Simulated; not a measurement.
A point defect in BeS

Theory: DFT PBE, scalar-relativistic, plane waves, PAW. Run with 420 eV cutoff, 2×2×2 k-mesh, shifted by half a step, Gaussian smearing of 0.01 eV, collinear spin in charge +1, -1 alone.

Host crystal, relaxed:

```
Be S
1.0
     0.00000    2.43806    2.43806
     2.43806    0.00000    2.43806
     2.43806    2.43806    0.00000
Be S
1 1
Direct
  0.00000 0.00000 0.00000
  0.75000 0.75000 0.75000
```

Supercell of 32 atoms, rows in host cell vectors: 1 1 1; 1 1 -3; -3 1 1. Atoms relax at the host's cell, keeping the symmetry that the supercell leaves at the site. The cell is small, so energies carry finite-size errors of tenths of an eV. The host's Kohn–Sham gap is 3.15 eV. Atoms are taken from and returned to the elements' standard states. Charged cells are corrected for image charges with the computed static dielectric tensor (mean 7.3) and aligned with the host's potential at far atoms (alignment terms reach 0.53 eV; the program doubts the alignment in some charges, where it is up to 0.53 eV). No band-filling term is added, and the Fermi level counts from the host's valence band top.

Spin-orbit coupling is left out, which matters for the bands and energies of heavy elements.

The defect is a foreign atom on a S site at (0.750, 0.750, 0.750) of the host cell.

| charge | E_f at the valence band top (eV) | over the neutral state (eV) | moment (μB) | largest move (Å) | atoms near the site |
| --- | --- | --- | --- | --- | --- |
| +1 | 2.47 | 0.18 | 0.50 | 0.27 | 4 Be at 2.38 Å |
| 0 | 2.29 | 0.00 | 0.00 | 0.22 | 4 Be at 2.33 Å |
| -1 | 6.05 | 3.75 | 0.50 | 0.23 | 4 Be at 2.34 Å |

Among the charges computed the stable one is 0 at the valence band top and stays so across the gap. In charge +1, -1 the extra carrier would gain by moving to a band edge of the host, so it isn't bound in the gap. In charge +1, -1 the cell has partly filled bands: a level of the defect may be part filled, the carrier may sit in the host's bands, or levels may cross between the k points, so transitions that involve it are doubtful. Without the alignment that the program doubts, the level (+1/0) would lie at 0.15 eV, inside the gap, so these runs don't decide whether the defect changes charge there. Fractional moments come from partly filled bands of the small cell.

(1) Which element is it? Judge by the nearest distance in charge 0 and covalent radii.
A. Hf
B. Ga
C. Se
D. B
E. Te

Results:

(1) E. The nearest neighbour is Be at 2.33 Å, and the summed covalent radii with Be are 1.80 Å for B, 2.18 Å for Ga, 2.71 Å for Hf, 2.16 Å for Se, 2.34 Å for Te, so Te fits best. Bonds can miss such sums by a tenth of an ångström or more.

Cost: 7 of the runs behind this (inputs of 2 to 32 atoms) needed 4 to 36 s of wall time each (median 20 s), on 1 to 10 threads of Arm Neoverse V1 or Intel Xeon Platinum 8259CL (Skylake/Cascade Lake), where recorded. Of these: PBE single point, 4.5 s on 4 threads; PBE relaxation (3 runs), 20 to 36 s each on 4 threads. Launch command of the longest: `dft run input.yaml --threads 4 --pin off --max-ram 6144MiB --backend cpu --events-out ev --progress --plain --runs-dir out`. Each time covers all that its run computed. Some machines were shared, so the times are rough. The program was a development build.
